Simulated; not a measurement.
# ZrTiN2 (R-3m): reference runs

Aim: a first look at ZrTiN2 with PBEsol, on the cell as given and on a disturbed one.

Everything below comes from runs of the program. Logs are shortened: lines on timing, memory, paths and dates and some standing lists are left out, and cuts for length are marked.

### Step 1. The crystal as given

The structure is trigonal, space group R-3m (No. 166). The conventional cell has a = 3.148 Å, b = 3.148 Å, c = 15.354 Å, α = 90.00°, β = 90.00°, γ = 120.00°. Zr (site symmetry -3m) is surrounded by 6 N at 2.28 Å. Ti (site symmetry -3m) has 6 N at 2.17 Å as nearest neighbours. N (site symmetry 3m) has 3 Ti at 2.17 Å and 3 Zr at 2.28 Å as nearest neighbours.

The cell comes from a database or a generator and needn't be the stable form of this composition.

### Step 2. Single point, PBEsol

input.yaml reads:

```yaml
crystal:
  lattice:
    - [1.5739121241, 0.9086985885, 5.1181518042]
    - [-1.5739121241, 0.9086985885, 5.1181518042]
    - [0.0, -1.8173971771, 5.1181518042]
  atoms:
    - { symbol: Zr, position: [0.5, 0.5, 0.5] }
    - { symbol: Ti, position: [0.0, 0.0, 0.0] }
    - { symbol: "N", position: [0.256326, 0.256326, 0.256326] }
    - { symbol: "N", position: [0.743674, 0.743674, 0.743674] }
kpoints:
  mp_grid: { grid: [10, 10, 10] }
scf:
  occupations: { method: fermi_dirac, width: 0.05 }
hamiltonian:
  xc: pbesol
  pseudopotentials: { kind: all_electron, lapw: { basis_error: 0.001 } }
output:
  forces: true
  stress: true
  eigenvalues: true
  populations: true
```

Potentials or basis: all-electron LAPW, scalar-relativistic.

Command:

```bash
$ dft run input.yaml --threads 2 --pin off --max-ram 8192MiB --backend cpu --events-out ev --progress --plain --runs-dir out
```

Log:

```text
Warning: RAYON_NUM_THREADS=2 ignored (pool sized by the plan → 2); use --threads N
Zr: projections on atomic orbitals take those of the free atom 1s2 2s2 2p6 3s2 3p6 3d10 4s2 4p6 4d2 5s2, of charge +0.00 (hamiltonian.pseudopotentials.projection_atoms)
Ti: projections on atomic orbitals take those of the free atom 1s2 2s2 2p6 3s2 3p6 3d2 4s2, of charge +0.00 (hamiltonian.pseudopotentials.projection_atoms)
N: projections on atomic orbitals take those of the free atom 1s2 2s2 2p3, of charge +0.00 (hamiltonian.pseudopotentials.projection_atoms)
LAPW: plane waves up to 9.261 Å⁻¹, error target 1.0e-3 eV per atom; small_component_spin mean_spin; N in spheres of 0.978 Å, 7 of its electrons in bands, Dirac shells []; Ti in spheres of 1.190 Å, 18 of its electrons in bands, Dirac shells []; Zr in spheres of 1.190 Å, 30 of its electrons in bands, Dirac shells [] (how accurate: hamiltonian.pseudopotentials.lapw.basis_error, Limitations)
Engine: dft, aarch64-unknown-linux-gnu
Pseudopotentials: kind: all_electron
Pseudopotential: Zr, LAPW, valence charge 30, lapw/all_electron/scalar/gaussian/Zr, Koelling and Harmon's equation, gaussian nucleus
Pseudopotential: Ti, LAPW, valence charge 18, lapw/all_electron/scalar/gaussian/Ti, Koelling and Harmon's equation, gaussian nucleus
Pseudopotential: N, LAPW, valence charge 7, lapw/all_electron/scalar/gaussian/N, Koelling and Harmon's equation, gaussian nucleus
Functional definition: PBEsol
  exchange = pbesol_x
  correlation = pbesol_c
Crystal: 4 atoms, lattice volume = 43.920 Å³
Basis set: ecut = 326.7589690238367 eV, 591 PW (Γ), FFT grids on a1−a3, a2−a3, a3, exchange–correlation at level 2
Bands: 38, of which v1, the nominal top of the filled ones, is band 31 counted from 1 (30 counted from 0)
Symmetry: 12 space group operations
Space group: R-3m (ITA 166), of the structure as read, at distance tolerance 3.5e-5 Å
k-points: 116 of 1000
Non-local potential: Zr, projectors of the file, none
Non-local potential: Ti, projectors of the file, none
Non-local potential: N, projectors of the file, none
Initial density: superposition of atomic densities (chi_scale 0.1, normalization cell, long waves kept (reshape's long-wave potential 0.08 eV rms))
Initial wavefunctions: plane waves of lowest kinetic energy (no species holds an atomic orbital)
Functional: x = pbesol(κ = 0.804, μ = 0.12345679012345678), c = pbesol(β = 0.046)
iter 1 solved again at ethr=1.59e-2 eV; its pass at ethr=1.00e-1 eV (dr2=9.86e0 eV) is discarded
SCF iter   1: F=—  HF=-124060.286070 eV  |F-HF|=—  |Δ(HF+E_count)|=         —  Δρ=1.32e-1  dr2=9.86e0  ethr=1.59e-2  ⟨swp⟩=2.0  Hψ=28555  notcnv=0
preconditioner: auto → Kerker (q_TF=auto, 2.890 Å⁻¹)  [metal: Δε(μ)=0.024 eV  Ē_g=15.672 eV  σ=0.050 eV  W_gap=0.12  n_scr=22 (ndim 8)  ℏωp=27.4 eV  f_vac=0.000  D(μ)=1.21/eV (n_scr^D=2)]
SCF iter   2: F=—  HF=-124057.351765 eV  |F-HF|=—  |Δ(HF+E_count)|=    2.93e0  Δρ=6.07e-2  dr2=3.93e0  ethr=1.59e-2  ⟨swp⟩=3.0  Hψ=12547  notcnv=0
SCF iter   3: F=—  HF=-124056.452863 eV  |F-HF|=—  |Δ(HF+E_count)|=   8.99e-1  Δρ=4.27e-2  dr2=1.14e0  ethr=6.34e-3  ⟨swp⟩=2.5  Hψ=12918  notcnv=0
SCF iter   4: F=—  HF=-124056.251758 eV  |F-HF|=—  |Δ(HF+E_count)|=         —  Δρ=2.47e-2  dr2=3.96e-1  ethr=1.84e-3  ⟨swp⟩=2.0  Hψ=13199  notcnv=0
the basis was enlarged: its passes take 116.1 KiB over the memory plan, 2 of 2 planned eigensolver slots
SCF iter   5: F=—  HF=-124056.218946 eV  |F-HF|=—  |Δ(HF+E_count)|=   3.28e-2  Δρ=1.02e-2  dr2=6.63e-2  ethr=6.38e-4  ⟨swp⟩=2.0  Hψ=13754  notcnv=0
SCF iter   6: F=—  HF=-124056.200616 eV  |F-HF|=—  |Δ(HF+E_count)|=   1.83e-2  Δρ=4.82e-3  dr2=2.24e-2  ethr=1.07e-4  ⟨swp⟩=2.6  Hψ=13909  notcnv=0
SCF iter   7: F=—  HF=-124056.197204 eV  |F-HF|=—  |Δ(HF+E_count)|=   3.41e-3  Δρ=3.34e-3  dr2=1.04e-2  ethr=3.60e-5  ⟨swp⟩=2.0  Hψ=13055  notcnv=0
iter 8 solved again at ethr=1.41e-6 eV; its pass at ethr=1.67e-5 eV (dr2=8.76e-4 eV) is discarded
SCF iter   8: F=—  HF=-124056.194715 eV  |F-HF|=—  |Δ(HF+E_count)|=   2.49e-3  Δρ=1.03e-3  dr2=8.76e-4  ethr=1.41e-6  ⟨swp⟩=2.0  Hψ=21926  notcnv=0
SCF iter   9: F=—  HF=-124056.194477 eV  |F-HF|=—  |Δ(HF+E_count)|=   2.38e-4  Δρ=2.14e-4  dr2=2.09e-5  ethr=1.41e-6  ⟨swp⟩=2.0  Hψ=13056  notcnv=0
SCF iter  10: F=—  HF=-124056.194478 eV  |F-HF|=—  |Δ(HF+E_count)|=   1.56e-6  Δρ=1.23e-4  dr2=1.07e-5  ethr=3.37e-8  ⟨swp⟩=2.0  Hψ=13058  notcnv=0
SCF iter  11: F=—  HF=-124056.194477 eV  |F-HF|=—  |Δ(HF+E_count)|=   1.46e-6  Δρ=2.56e-5  dr2=3.88e-7  ethr=1.73e-8  ⟨swp⟩=2.0  Hψ=13056  notcnv=0
SCF iter  12: F=-124056.194477 eV  HF=-124056.194477 eV  |F-HF|=1.35e-8  |Δ(HF+E_count)|=   1.56e-7  Δρ=8.38e-6  dr2=2.60e-8  ethr=6.26e-10  ⟨swp⟩=2.4  Hψ=13125  notcnv=0
SCF 1 converged in 12 iterations: F = -124056.194477 eV  dr2 = 2.60e-8
SCF converged after 12 iterations
Free energy (F): -124056.194477 eV
Harris-Foulkes:  -124056.194477 eV  (|F-HF|=1.35e-8)
Internal energy: -124056.182929 eV  (E = F + TS)
E sigma→0 (E₀):  -124056.188703 eV
Entropy (-TS):   -0.011548 eV (-2.887 meV/atom)
Fermi energy:    18.049216 eV
--- Per-component energies (eV) ---
  E_band       = -8082.760570
  E_kinetic    = 127471.259682
  E_xc         = -4542.666839
  E_electrostatic = -246984.775772  (all electrons and nuclei)
  E_smearing   = -0.011548  (= −TS)
  E_closure    = 0.000000  (closes the sum)
  E_atoms      = -124016.423388  (free atoms, spherical and without spin; not in F)
  Σ components = -124056.194477   (vs F -124056.194477, Δ=0.00e0)
  Basis errors (estimates in eV, not in F): energy 2.9e-4 per atom: plane waves 2.5e-4 (1.4e-4 summed), levels above the bands 4.0e-38, relativity 3.6e-8, radial functions 3.9e-5, core shells 5.1e-7; eigenvalues (radial functions only) 1.4e-6; not estimated: angular momenta, meshes, grids; target (lapw.basis_error) 1.0e-3; muffin-tin radii N 0.978 Å, Ti 1.190 Å, Zr 1.190 Å
--- Forces (eV/Å), atoms counted from 1 ---
  atom   1  Zr     0.00000000     0.00000000    -0.00000000
  atom   2  Ti    -0.00000000     0.00000000    -0.00000000
  atom   3  N     -0.00000000     0.00000000    -0.20120349
  atom   4  N      0.00000000    -0.00000000     0.20120349
  max |Σ_I F_I| component: 2.78e-17 eV/Å
--- Stress (GPa, compression-positive) ---
      -10.560523       0.000000      -0.000000
        0.000000     -10.560523      -0.000000
       -0.000000      -0.000000      -9.919039
  P = ⅓ Tr σ = -10.3467 GPa (-103.467 kbar)
--- Band table (eV; the first three rows and the last of 116) ---
  k-point 0: bands = ["-421.1208", "-421.1208", "-421.0966", "-380.5654", "-357.7108", "-357.7108", "-293.6943", "-293.6938", "-293.6938", "-151.1254", "-151.1254", "-151.1227", "-151.1224", "-151.1224", "-39.5466", "-31.2462", "-15.9735", "-15.7882", "-15.7882", "-9.5771", "-8.9126", "-8.9126", "1.6049", "4.0032", "10.3744", "12.6053", "12.6053", "15.7853", "15.7853", "15.8642", "17.5430", "17.5430", "17.5684", "19.0191", "19.0191", "20.4547", "20.5825", "20.5825"]
  k-point 1: bands = ["-421.1208", "-421.1208", "-421.0966", "-380.5654", "-357.7108", "-357.7108", "-293.6943", "-293.6938", "-293.6938", "-151.1254", "-151.1254", "-151.1227", "-151.1224", "-151.1224", "-39.5431", "-31.2338", "-15.9656", "-15.8187", "-15.7948", "-9.5551", "-9.0265", "-8.9353", "1.7797", "3.8798", "10.6191", "12.6937", "12.7061", "14.7894", "15.3945", "15.3957", "17.4753", "17.9920", "18.0328", "19.2486", "19.6138", "20.3745", "20.4579", "20.5601"]
  k-point 2: bands = ["-421.1208", "-421.1208", "-421.0966", "-380.5654", "-357.7108", "-357.7108", "-293.6943", "-293.6938", "-293.6938", "-151.1254", "-151.1254", "-151.1227", "-151.1224", "-151.1224", "-39.5340", "-31.2009", "-15.9454", "-15.8972", "-15.8118", "-9.4971", "-9.3124", "-8.9942", "2.2214", "3.6122", "11.1865", "12.8904", "12.9140", "13.2839", "14.6024", "14.7619", "17.3133", "18.7433", "18.8804", "19.3702", "19.8162", "20.3280", "20.6978", "21.0856"]
  k-point 115: bands = ["-421.1208", "-421.1208", "-421.0966", "-380.5654", "-357.7108", "-357.7108", "-293.6943", "-293.6938", "-293.6938", "-151.1254", "-151.1254", "-151.1227", "-151.1224", "-151.1224", "-39.5464", "-31.2472", "-15.9565", "-15.7882", "-15.7882", "-9.6313", "-8.9133", "-8.9133", "2.6722", "2.7351", "12.5671", "12.6977", "13.5868", "13.5868", "13.8577", "13.8577", "18.3913", "18.3913", "18.5709", "18.8158", "19.3750", "19.3750", "21.4714", "21.4714"]
--- Löwdin populations: 4 sites ---
  site symbol       q [e]
     0     Zr     39.2580
     1     Ti     21.0845
     2      N      7.7665
     3      N      7.7665
  spilling = 0.001639 (of n_electrons = 76.000000)
```

It took 35 s on 2 threads of Arm Neoverse V2, shared host; peak memory 0.82 GiB.

Results:

| Item | Value |
| --- | --- |
| Free energy | -124056.1945 eV |
| Pressure | -10.3 GPa |
| Largest force | 0.201 eV/Å |
| Band gap on the k mesh | none (metal or under the smearing width) |
| Loewdin charges | Zr +0.74; Ti +0.92; N -0.77 e |

Forces on the atoms (eV/Å):
```
Zr   0.000  0.000  0.000
Ti   0.000  0.000  0.000
N    0.000  0.000 -0.201
N    0.000  0.000  0.201
```

Stress tensor (GPa, compression positive):
```
-10.56   0.00   0.00
  0.00 -10.56   0.00
  0.00   0.00  -9.92
```

### Step 3. Single point, PBEsol (atoms moved at random, drawn with an rms of 0.05 Å)

Edit input.yaml of step 2 so:

```diff
@@ -6,6 +6,6 @@
   atoms:
-    - { symbol: Zr, position: [0.5, 0.5, 0.5] }
-    - { symbol: Ti, position: [0.0, 0.0, 0.0] }
-    - { symbol: "N", position: [0.256326, 0.256326, 0.256326] }
-    - { symbol: "N", position: [0.743674, 0.743674, 0.743674] }
+    - { symbol: Zr, position: [0.492882, 0.518113, 0.49987] }
+    - { symbol: Ti, position: [-0.00553, 0.004875, -0.001089] }
+    - { symbol: "N", position: [0.264498, 0.259695, 0.246195] }
+    - { symbol: "N", position: [0.759055, 0.751901, 0.73008] }
 kpoints:
```

Potentials or basis: all-electron LAPW, scalar-relativistic.

Command:

```bash
$ dft run input.yaml --threads 2 --pin off --max-ram 8192MiB --backend cpu --events-out ev --progress --plain --runs-dir out
```

It took 5.1 min on 2 threads of Arm Neoverse V2, shared host; peak memory 2.1 GiB.

Results (log left out):

- Free energy: -124056.1611 eV
- Pressure: -9.4 GPa
- Largest force: 0.728 eV/Å
- Band gap on the k mesh: none (metal or under the smearing width)
- Loewdin charges: Zr +0.75; Ti +0.91; N -0.75, -0.78 e

Forces on the atoms (eV/Å):
```
Zr   0.511  0.295 -0.427
Ti   0.226  0.260  0.327
N   -0.390 -0.203  0.164
N   -0.347 -0.353 -0.064
```

Stress tensor (GPa, compression positive):
```
-9.09  0.04  0.03
 0.04 -9.61  0.22
 0.03  0.22 -9.49
```

Levels at points of the mesh, in eV from the Fermi level:
```tsv
k point	band 29	band 30	band 31	band 32	band 33	band 34
(0.00, 0.00, 0.00)	-2.31	-2.27	-0.49	-0.47	-0.42	0.97
(0.00, 0.00, -0.50)	-4.46	-4.15	-0.66	-0.12	1.63	1.83
(0.00, -0.50, 0.00)	-4.45	-4.18	-0.61	-0.20	1.63	1.83
(0.00, -0.50, -0.50)	-3.35	-3.14	-2.93	1.55	1.75	2.28
(-0.50, 0.00, 0.00)	-4.47	-4.19	-0.63	-0.14	1.63	1.83
(-0.50, 0.00, -0.50)	-3.51	-3.08	-2.83	1.55	1.76	2.28
(-0.50, -0.50, 0.00)	-3.46	-3.10	-2.86	1.55	1.76	2.27
(-0.50, -0.50, -0.50)	-4.09	-4.06	0.30	0.33	0.42	0.87
```
